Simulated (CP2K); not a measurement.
Runs of CP2K 2026.2 on ScS. Symmetry: Fm-3m, No. 225, cubic system. The conventional cell has a = 5.166 Å, b = 5.166 Å, c = 5.166 Å, α = 90.00°, β = 90.00°, γ = 90.00°. Sc (site symmetry m-3m) has 6 S at 2.58 Å as nearest neighbours. S (site symmetry m-3m) is surrounded by 6 Sc at 2.58 Å. 

```csv
level,potentials or basis,smearing,EPS_DEFAULT,NGRIDS,bands added on the path,CUTOFF of the grids,gap on the mesh (eV),pressure (GPa)
PBEsol,"POTENTIAL_UZH Sc GTH-PBE-q11, S GTH-PBE-q6; TZVP-MOLOPT-PBE-GTH basis",fermi-dirac 0.1 eV,1.0E-10,4,2,450 Ry,none,-0.9
r2SCAN,"POTENTIAL_UZH Sc GTH-SCAN-q11, S GTH-SCAN-q6; TZVP-MOLOPT-SCAN-GTH basis",fermi-dirac 0.01 eV,1.0E-9,4,2,675 Ry,none,1.9
TB-mBJ,"POTENTIAL_UZH Sc GTH-PBE-q11, S GTH-PBE-q6; TZVP-MOLOPT-PBE-GTH basis",fermi-dirac 0.05 eV,1.0E-9,5,4,675 Ry,none,-
LDA,"GTH_POTENTIALS Sc GTH-PADE-q11, S GTH-PADE-q6; TZVP-MOLOPT-PBE-GTH basis",fermi-dirac 0.05 eV,1.0E-10,4,2,450 Ry,none,(a)
```

Alike in all rows: task band structure; no spin polarisation; cell as given; k mesh 9 × 9 × 9.

Question: Fill in the values left out.

Answer: (a) -4.5.

Caveats: the basis of atomic orbitals isn't converged, which shifts pressures, moduli and gaps; the potentials were made for another functional, which shifts forces and pressure (some runs); this is a model potential without an energy functional, so only levels have meaning (some runs).

A gap of «none» marks a metal or a gap under the smearing width.

Runs at the PBE level aren't shown here.

Wall times with 2 atoms in the input: PBEsol band structure, 39 s; LDA band structure, 40 s; r2SCAN band structure, 95 s; TB-mBJ band structure, 2.2 min. They ran on 2 threads of Intel Xeon Platinum 8488C (Sapphire Rapids). Launch command: `OMP_NUM_THREADS=2 cp2k.psmp -i scs_bands.inp -o scs_bands.out`. The times give a sense of scale, and aren't a controlled comparison. The hosts were shared with other jobs, which can slow a run.
